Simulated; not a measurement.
CrN, 4 atoms in the cell. It takes space group P4/nmm (No. 129, tetragonal). Conventional cell: a = 2.932 Å, b = 2.932 Å, c = 4.135 Å, α = 90.00°, β = 90.00°, γ = 90.00°. Around Cr (site symmetry 4mm) lie 6 N at 2.05 to 2.09 Å. N (site symmetry 4mm) is surrounded by 6 Cr at 2.05 to 2.09 Å. The cell is a database's computed one.

* Program: an electronic-structure code
* Task: phonons
* Functional: PBEsol
* Potentials or basis: built-in PAW
* Cutoff: 420 eV (not typed: the program's choice for these potentials)
* k mesh: 8 × 8 × 6
* Occupations: fermi-dirac, width 0.05 eV
* Spin: collinear spin, ferromagnetic start
* Starting moments: [3.0, 3.0, 0.0, 0.0] μB

Potentials or basis: built-in PAW.

Command:

```sh
$ dft run input.yaml --threads 2 --pin off --max-ram 5632MiB --backend cpu --events-out ev --progress --plain --runs-dir out
```

Hardware: 2 threads of Intel(R) Xeon(R) Processor @ 2.50GHz (Skylake/Cascade Lake) (shared host).

Question: Estimate the wall time of this run.

Answer: It took 79 s on 2 threads of Intel(R) Xeon(R) Processor @ 2.50GHz (Skylake/Cascade Lake), on a shared host, peak memory 0.83 GiB. Counts: scf iterations 6, plane waves 673, k points 100, bands 27.
